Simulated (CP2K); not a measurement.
# InCo3N (Pm-3m) in CP2K: settings compared

The runs below take InCo3N through single point, with PBE, WC, OLYP, vdW-DF-cx.

All numbers are computed with CP2K 2026.2; they aren't measurements. Logs are shortened: lines on timing, memory, paths and dates and some standing lists are left out, and cuts for length are marked.

## Step 1: Starting point

Symmetry: Pm-3m, No. 221, cubic system. Conventional cell: a = 3.827 Å, b = 3.827 Å, c = 3.827 Å, α = 90.00°, β = 90.00°, γ = 90.00°. In (site symmetry m-3m) is surrounded by 12 Co at 2.71 Å. Around Co (site symmetry 4/mmm) lie 2 N at 1.91 Å. N (site symmetry m-3m) is surrounded by 6 Co at 1.91 Å.

The cell comes from a database or a generator and needn't be the stable form of this composition.

## Step 2: Single point, PBE, collinear spin, ferromagnetic start

inco3n_scf.inp

```
&GLOBAL
  PROJECT inco3n_scf
  RUN_TYPE ENERGY_FORCE
  PRINT_LEVEL LOW
&END GLOBAL
&FORCE_EVAL
  METHOD QS
  STRESS_TENSOR ANALYTICAL
  &DFT
    BASIS_SET_FILE_NAME BASIS_MOLOPT_UZH
    POTENTIAL_FILE_NAME POTENTIAL_UZH
    UKS T
    MULTIPLICITY 8
    &MGRID
      CUTOFF 1250
      REL_CUTOFF 60
      NGRIDS 5
    &END MGRID
    &QS
      METHOD GPW
      EPS_DEFAULT 1.0E-10
    &END QS
    &KPOINTS
      SCHEME MONKHORST-PACK 7 7 7
      GAMMA_CENTERED T
      SYMMETRY T
      SYMMETRY_BACKEND SPGLIB
    &END KPOINTS
    &SCF
      SCF_GUESS ATOMIC
      EPS_SCF 1.0E-6
      MAX_SCF 150
      ADDED_MOS 25 32
      CHOLESKY OFF
      EPS_EIGVAL 1.0E-7
      &DIAGONALIZATION ON
        ALGORITHM STANDARD
      &END DIAGONALIZATION
      &MIXING ON
        METHOD PULAY_MIXING
        ALPHA 0.4
        BETA 1.5
        NBUFFER 6
      &END MIXING
      &SMEAR ON
        METHOD FERMI_DIRAC
        ELECTRONIC_TEMPERATURE [K] 580.226
      &END SMEAR
    &END SCF
    &XC
      &XC_FUNCTIONAL PBE
      &END XC_FUNCTIONAL
    &END XC
    &PRINT
      &KPOINTS ON
      &END KPOINTS
      &MULLIKEN ON
      &END MULLIKEN
      &MO ON
        ENERGIES T
        OCCUPATION_NUMBERS T
        &EACH
          QS_SCF 0
        &END EACH
        ADD_LAST NUMERIC
      &END MO
      &LOWDIN ON
      &END LOWDIN
      &HIRSHFELD ON
        SHAPE_FUNCTION DENSITY
      &END HIRSHFELD
      &E_DENSITY_CUBE ON
        STRIDE 2
      &END E_DENSITY_CUBE
      &V_HARTREE_CUBE ON
        STRIDE 2
      &END V_HARTREE_CUBE
      &ELF_CUBE ON
        STRIDE 2
      &END ELF_CUBE
    &END PRINT
  &END DFT
  &SUBSYS
    &CELL
      A 3.8271013967 0.0000000000 0.0000000000
      B 0.0000000000 3.8271013967 0.0000000000
      C 0.0000000000 0.0000000000 3.8271013967
      PERIODIC XYZ
    &END CELL
    &COORD
      In  0.0000000000 0.0000000000 0.0000000000
      Co  0.0000000000 1.9135506983 1.9135506983
      Co  1.9135506983 0.0000000000 1.9135506983
      Co  1.9135506983 1.9135506983 0.0000000000
      N   1.9135506983 1.9135506983 1.9135506983
    &END COORD
    &KIND In
      BASIS_SET DZVP-MOLOPT-PBE-GTH-q13
      POTENTIAL GTH-PBE-q13
    &END KIND
    &KIND Co
      BASIS_SET DZVP-MOLOPT-PBE-GTH-q17
      POTENTIAL GTH-PBE-q17
      MAGNETIZATION 2.0
    &END KIND
    &KIND N
      BASIS_SET DZVP-MOLOPT-PBE-GTH-q5
      POTENTIAL GTH-PBE-q5
    &END KIND
    &PRINT
      &ATOMIC_COORDINATES ON
      &END ATOMIC_COORDINATES
      &CELL ON
      &END CELL
    &END PRINT
  &END SUBSYS
  &PRINT
    &FORCES ON
    &END FORCES
    &STRESS_TENSOR ON
    &END STRESS_TENSOR
  &END PRINT
&END FORCE_EVAL
```

Potentials or basis: POTENTIAL_UZH In GTH-PBE-q13, Co GTH-PBE-q17, N GTH-PBE-q5; DZVP-MOLOPT-PBE-GTH basis.

The run is started by

```
> OMP_NUM_THREADS=1 cp2k.psmp -i inco3n_scf.inp -o inco3n_scf.out
```

inco3n_scf.out:

```text

 CP2K| version string:                                       CP2K version 2026.2
 CP2K| Input file name                                            inco3n_scf.inp

 GLOBAL| Force Environment number                                              1
 GLOBAL| Basis set file name                                    BASIS_MOLOPT_UZH
 GLOBAL| Potential file name                                       POTENTIAL_UZH
 GLOBAL| MM Potential file name                                     MM_POTENTIAL
 GLOBAL| Coordinate file name                                      __STD_INPUT__
 GLOBAL| Method name                                                        CP2K
 GLOBAL| Project name                                                 inco3n_scf
 GLOBAL| Run type                                                   ENERGY_FORCE
 GLOBAL| FFT library                                                       FFTW3
[... 8 lines left out ...]
 GLOBAL| CPU model name                                                  UNKNOWN

 CELL| Volume [angstrom^3]:                                            56.054426
 CELL| Vector a [angstrom]:       3.827     0.000     0.000   |a| =     3.827101
 CELL| Vector b [angstrom]:       0.000     3.827     0.000   |b| =     3.827101
 CELL| Vector c [angstrom]:       0.000     0.000     3.827   |c| =     3.827101
 CELL| Angle (b,c), alpha [degree]:                                    90.000000
 CELL| Angle (a,c), beta  [degree]:                                    90.000000
 CELL| Angle (a,b), gamma [degree]:                                    90.000000
 CELL| Numerically orthorhombic:                                             YES
 CELL| Periodicity                                                           XYZ

 CELL_REF| Volume [angstrom^3]:                                        56.054426
 CELL_REF| Vector a [angstrom     3.827     0.000     0.000   |a| =     3.827101
 CELL_REF| Vector b [angstrom     0.000     3.827     0.000   |b| =     3.827101
 CELL_REF| Vector c [angstrom     0.000     0.000     3.827   |c| =     3.827101
 CELL_REF| Angle (b,c), alpha [degree]:                                90.000000
 CELL_REF| Angle (a,c), beta  [degree]:                                90.000000
 CELL_REF| Angle (a,b), gamma [degree]:                                90.000000
 CELL_REF| Numerically orthorhombic:                                         YES
 CELL_REF| Periodicity                                                       XYZ

[... 8 lines left out ...]
 TOTAL NUMBERS AND MAXIMUM NUMBERS

  Total number of            - Atomic kinds:                                   3
                             - Atoms:                                          5
                             - Shell sets:                                     5
                             - Shells:                                        36
                             - Primitive Cartesian functions:                 29
                             - Cartesian basis functions:                    137
                             - Spherical basis functions:                    116

  Maximum angular momentum of- Orbital basis functions:                        3
                             - Local part of the GTH pseudopotential:          2
                             - Non-local part of the GTH pseudopotential:      4

 MODULE QUICKSTEP: ATOMIC COORDINATES IN ANGSTROM

   Atom Kind Element         X             Y             Z       Z(eff)     Mass
      1    1 In   49      0.000000      0.000000      0.000000  13.0000 114.8180
      2    2 Co   27      0.000000      1.913551      1.913551  17.0000  58.9332
      3    2 Co   27      1.913551      0.000000      1.913551  17.0000  58.9332
      4    2 Co   27      1.913551      1.913551      0.000000  17.0000  58.9332
      5    3 N     7      1.913551      1.913551      1.913551   5.0000  14.0067

 SCF PARAMETERS         Density guess:                                    ATOMIC
                        --------------------------------------------------------
                        max_scf:                                             150
                        max_scf_history:                                       0
                        max_diis:                                              4
[... 5 lines left out ...]
                        --------------------------------------------------------
                        level_shift [a.u.]:                             0.000000
                        added MOs                                        25   32
                        --------------------------------------------------------
                        Mixing method:                              PULAY_MIXING
                                                charge density mixing in g-space
                        --------------------------------------------------------
[... 9 lines left out ...]
 *******************************************************************************
 BRILLOUIN| K-point scheme                                        Monkhorst-Pack
 BRILLOUIN| K-Point grid                                             7    7    7
 BRILLOUIN| Gamma-centered k-point mesh                                     ON
 BRILLOUIN| K-point symmetry accuracy                               0.100000E-05
[... 51 lines left out ...]
     3 Pulay/Diag. 0.40E+00   11.8     0.08775916      -501.4476635340 -2.83E+00
     4 Pulay/Diag. 0.40E+00   11.6     0.04250839      -499.7980463468  1.65E+00
     5 Pulay/Diag. 0.40E+00   11.5     0.02168575      -502.7570898248 -2.96E+00
     6 Pulay/Diag. 0.40E+00   11.5     0.01208212      -502.4179267383  3.39E-01
     7 Pulay/Diag. 0.40E+00   11.6     0.00682310      -502.4001059612  1.78E-02
     8 Pulay/Diag. 0.40E+00   11.6     0.00488274      -502.3234145834  7.67E-02
     9 Pulay/Diag. 0.40E+00   11.4     0.00309015      -502.3861789968 -6.28E-02
    10 Pulay/Diag. 0.40E+00   11.6     0.00198910      -502.4006182192 -1.44E-02
    11 Pulay/Diag. 0.40E+00   11.5     0.00078874      -502.3501855752  5.04E-02
    12 Pulay/Diag. 0.40E+00   11.5     0.00051075      -502.3658173660 -1.56E-02
    13 Pulay/Diag. 0.40E+00   11.5     0.00021179      -502.3793316607 -1.35E-02
    14 Pulay/Diag. 0.40E+00   11.6     0.00006141      -502.3786826490  6.49E-04
    15 Pulay/Diag. 0.40E+00   11.6     0.00000852      -502.3786891455 -6.50E-06
    16 Pulay/Diag. 0.40E+00   11.6     0.00000449      -502.3786768417  1.23E-05
    17 Pulay/Diag. 0.40E+00   11.6     0.00000302      -502.3786610866  1.58E-05
    18 Pulay/Diag. 0.40E+00   11.6     0.00000063      -502.3787199165 -5.88E-05

  *** SCF run converged in    18 steps ***

  Electronic density on regular grids:        -68.9999999967        0.0000000033
  Core density on regular grids:               68.9999999973       -0.0000000027
  Total charge density on r-space grids:        0.0000000006
  Total charge density g-space grids:           0.0000000006

  Overlap energy of the core charge distribution:               0.00000000000075
  Self energy of the core charge distribution:               -805.81242486321673
  Core Hamiltonian energy:                                    230.31997629034760
  Hartree energy:                                             128.37078012471125
  Exchange-correlation energy:                                -55.25636978654652
  Electronic entropic energy:                                  -0.00068168031425
  Fermi energy:                                                 0.48267214200495

  Total energy:                                              -502.37871991650042
  Total energy (extrapolated to T->0):                       -502.37837907634326

 MO| ALPHA EIGENVALUES AND OCCUPATION NUMBERS FOR K POINT 1
 MO|
 MO|  Index      Eigenvalue [a.u.]        Eigenvalue [eV]             Occupation
 MO|      1              -3.031359             -82.487483               1.000000
 MO|      2              -3.031321             -82.486451               1.000000
 MO|      3              -3.031321             -82.486449               1.000000
 MO|      4              -1.704601             -46.384564               1.000000
 MO|      5              -1.699889             -46.256335               1.000000
 MO|      6              -1.699889             -46.256333               1.000000
[... 952 lines left out ...]
 MO|     62               1.611689              43.856283               0.000000
 MO|     63               1.632249              44.415752               0.000000
 MO| Sum:                                                              33.915615
 MO| E(Fermi):            0.482672 a.u.         13.134177 eV

 [... the levels of further k-points ...]

  Integrated spin density:                                          2.9824356633
  Integrated absolute spin density:                                 3.3225664640

 The sum of alpha and beta density is written in Cube    file format to the file:

 inco3n_scf-ELECTRON_DENSITY-1_0.cube

 The spin density is written in Cube    file format to the file:

 inco3n_scf-SPIN_DENSITY-1_0.cube

 !-----------------------------------------------------------------------------!
                     Mulliken Population Analysis

 #  Atom  Element  Kind  Atomic population (alpha,beta) Net charge  Spin moment
       1     In       1         6.534782     6.703017    -0.237799    -0.168235
       2     Co       2         8.883083     7.872372     0.244545     1.010711
       3     Co       2         8.883083     7.872372     0.244544     1.010711
       4     Co       2         8.883083     7.872372     0.244545     1.010711
       5     N        3         2.807186     2.688649    -0.495835     0.118537
 # Total charge and spin       35.991218    33.008782    -0.000000     2.982436

 !-----------------------------------------------------------------------------!

 !-----------------------------------------------------------------------------!
                           Hirshfeld Charges

  #Atom  Element  Kind  Ref Charge     Population       Spin moment  Net charge
      1       In     1      13.000    6.327   6.388           -0.061      0.285
      2       Co     2      17.000    9.006   8.035            0.971     -0.042
      3       Co     2      17.000    9.006   8.035            0.971     -0.042
      4       Co     2      17.000    9.006   8.035            0.971     -0.042
      5       N      3       5.000    2.645   2.514            0.131     -0.159

  Total Charge                                                            0.000
 !-----------------------------------------------------------------------------!

 LOWDIN POPULATION ANALYSIS

 #  Atom  Element  Kind  Atomic population (alpha,beta) Net charge  Spin moment
       1     In       1         6.468956     6.558973    -0.027929    -0.090017
       2     Co       2         9.001217     7.775049     0.223734     1.226168
       3     Co       2         9.073571     8.064308    -0.137879     1.009262
       4     Co       2         9.177317     8.438407    -0.615724     0.738909
       5     N        3         2.270157     2.172045     0.557798     0.098112
 # Total charge and spin       35.991218    33.008782    -0.000000     2.982436

               ----- ELF is computed on the real space grid -----

 ELF is written in Cube    file format to the file:

 inco3n_scf-ELF_S1-1_0.cube

 ELF is written in Cube    file format to the file:

 inco3n_scf-ELF_S2-1_0.cube

 ENERGY| Total FORCE_EVAL ( QS ) energy [hartree]           -502.378706154636689

 FORCES| Atomic forces [hartree/bohr]
 FORCES|   Atom     x               y               z               |f|
 FORCES|      1 -5.31631521E-11 -5.30228824E-11 -5.37160356E-11   9.23209580E-11
 FORCES|      2  1.34685980E-08  1.07596355E-11  1.33940948E-11   1.34686089E-08
 FORCES|      3  1.17762943E-11  1.34686786E-08  1.35395103E-11   1.34686906E-08
 FORCES|      4  1.19456717E-11  1.12880718E-11  1.34685793E-08   1.34685893E-08
 FORCES|      5 -5.96467239E-11 -5.82037068E-11 -6.23336732E-11   1.04071562E-10
 FORCES| Sum     1.33795101E-08  1.33794998E-08  1.33794632E-08
 FORCES| Total atomic force                                       2.31739582E-08

 STRESS| Analytical stress tensor [bar]
 STRESS|                        x                   y                   z
 STRESS|      x        5.74647253902E+04  -2.67870285798E-06  -2.51611677581E-06
 STRESS|      y       -2.67870285798E-06   5.74647725815E+04  -2.47207822923E-06
 STRESS|      z       -2.51611677581E-06  -2.47207822923E-06   5.74647179846E+04
 STRESS| 1/3 Trace                                             5.74647386521E+04
 STRESS| Determinant                                           1.89759840942E+14

 STRESS| Eigenvectors and eigenvalues of the analytical stress tensor [bar]
 STRESS|                        1                   2                   3
 STRESS| Eigenvalues   5.74647179846E+04   5.74647253902E+04   5.74647725815E+04
 STRESS|      x           0.000000000000      1.000000000000      0.000000000000
 STRESS|      y           0.000000000000      0.000000000000      1.000000000000
 STRESS|      z           1.000000000000      0.000000000000      0.000000000000
```

Run time: 4.5 min. Hardware: 1 thread of Arm Neoverse V1, shared host; peak memory 1 GiB.

What came out:

```yaml
Free_energy: -13670.4198 eV
Pressure: 5.7 GPa
Net_moment: 2.98 μB per cell
Absolute_moment: 3.32 μB per cell
Site_moments: In -0.17; Co +1.01; N +0.12 μB
Mulliken_charges: In -0.24; Co +0.24; N -0.50 e
Hirshfeld_charges: In +0.28; Co -0.04; N -0.16 e
```

Caveat: Mulliken charges move with the basis; the basis of atomic orbitals isn't converged, which shifts pressures, moduli and gaps.

## Step 3: Single point, WC, collinear spin, ferromagnetic start

inco3n_scf.inp: that of step 2 with these lines changed.

```diff
@@ -50,3 +50,7 @@
     &XC
-      &XC_FUNCTIONAL PBE
+      &XC_FUNCTIONAL
+        &GGA_X_WC
+        &END GGA_X_WC
+        &GGA_C_PBE
+        &END GGA_C_PBE
       &END XC_FUNCTIONAL
```

Potentials or basis: POTENTIAL_UZH In GTH-PBE-q13, Co GTH-PBE-q17, N GTH-PBE-q5; DZVP-MOLOPT-PBE-GTH basis.

The run is started by

```
> OMP_NUM_THREADS=1 cp2k.psmp -i inco3n_scf.inp -o inco3n_scf.out
```

Wall time 6.7 min (1 thread of Arm Neoverse V1, shared host); peak memory 1 GiB.

The run converged. Its results:

```
Free energy       : -13662.5220 eV
Pressure          : -1.8 GPa
Net moment        : 2.96 μB per cell
Absolute moment   : 3.28 μB per cell
Site moments      : In -0.16; Co +1.00; N +0.11 μB
Mulliken charges  : In -0.19; Co +0.21; N -0.44 e
Hirshfeld charges : In +0.28; Co -0.04; N -0.15 e
```

Caveat: Mulliken charges move with the basis; the potentials were made for another functional, which shifts forces and pressure; the basis of atomic orbitals isn't converged, which shifts pressures, moduli and gaps.

## Step 4: Single point, OLYP, collinear spin, ferromagnetic start

inco3n_scf.inp: that of step 3 with these lines changed.

```diff
@@ -51,6 +51,6 @@
       &XC_FUNCTIONAL
-        &GGA_X_WC
-        &END GGA_X_WC
-        &GGA_C_PBE
-        &END GGA_C_PBE
+        &GGA_X_OPTX
+        &END GGA_X_OPTX
+        &GGA_C_LYP
+        &END GGA_C_LYP
       &END XC_FUNCTIONAL
```

The run is started by

```
> OMP_NUM_THREADS=1 cp2k.psmp -i inco3n_scf.inp -o inco3n_scf.out
```

Wall time 7.1 min (1 thread of Arm Neoverse V1, shared host); peak memory 1 GiB.

Results (log left out):

| Property | Result |
| --- | --- |
| Free energy | -13686.8290 eV |
| Pressure | 3.8 GPa |
| Net moment | 3.07 μB per cell |
| Absolute moment | 3.52 μB per cell |
| Site moments | In -0.21; Co +1.06; N +0.11 μB |
| Mulliken charges | In -0.31; Co +0.29; N -0.56 e |
| Hirshfeld charges | In +0.30; Co -0.04; N -0.17 e |

Caveat: Mulliken charges move with the basis; the potentials were made for another functional, which shifts forces and pressure; the basis of atomic orbitals isn't converged, which shifts pressures, moduli and gaps.

## Step 5: Single point, vdW-DF-cx, collinear spin, ferromagnetic start

inco3n_scf.inp: that of step 4 with these lines changed.

```diff
@@ -51,7 +51,15 @@
       &XC_FUNCTIONAL
-        &GGA_X_OPTX
-        &END GGA_X_OPTX
-        &GGA_C_LYP
-        &END GGA_C_LYP
+        &GGA_X_LV_RPW86
+        &END GGA_X_LV_RPW86
+        &LDA_C_PW
+        &END LDA_C_PW
       &END XC_FUNCTIONAL
+      &VDW_POTENTIAL
+        POTENTIAL_TYPE NON_LOCAL
+        &NON_LOCAL
+          TYPE DRSLL
+          KERNEL_FILE_NAME vdW_kernel_table.dat
+          CUTOFF 300
+        &END NON_LOCAL
+      &END VDW_POTENTIAL
     &END XC
```

The run is started by

```
> OMP_NUM_THREADS=1 cp2k.psmp -i inco3n_scf.inp -o inco3n_scf.out
```

It took 4.8 min on 1 thread of Arm Neoverse V1, shared host; peak memory 1.1 GiB.

The run converged. Its results:

| Property | Result |
| --- | --- |
| Free energy | -13664.3117 eV |
| Pressure | -1.8 GPa |
| Net moment | 2.85 μB per cell |
| Absolute moment | 3.16 μB per cell |
| Site moments | In -0.15; Co +0.96; N +0.10 μB |
| Mulliken charges | In -0.15; Co +0.20; N -0.44 e |
| Hirshfeld charges | In +0.28; Co -0.04; N -0.15 e |

Caveat: Mulliken charges move with the basis; the potentials were made for another functional, which shifts forces and pressure; the basis of atomic orbitals isn't converged, which shifts pressures, moduli and gaps.

## Step 6: The runs side by side

| level | cutoff of the non-local correlation (Ry) | pressure (GPa) | moment (μB) |
| --- | --- | --- | --- |
| PBE | - | 5.7 | 2.98 |
| WC | - | -1.8 | 2.96 |
| OLYP | - | 3.8 | 3.07 |
| vdW-DF-cx | 300 | -1.8 | 2.85 |

Alike in all rows: task single point; potentials or basis POTENTIAL_UZH In GTH-PBE-q13, Co GTH-PBE-q17, N GTH-PBE-q5; DZVP-MOLOPT-PBE-GTH basis; spin collinear, ferromagnetic start; cell as given; k mesh 7 × 7 × 7; smearing fermi-dirac 0.05 eV.

Caveats: the basis of atomic orbitals isn't converged, which shifts pressures, moduli and gaps; the potentials were made for another functional, which shifts forces and pressure (some runs).

Total energies depend on the potentials used, so only differences within one code and one set of settings carry meaning.
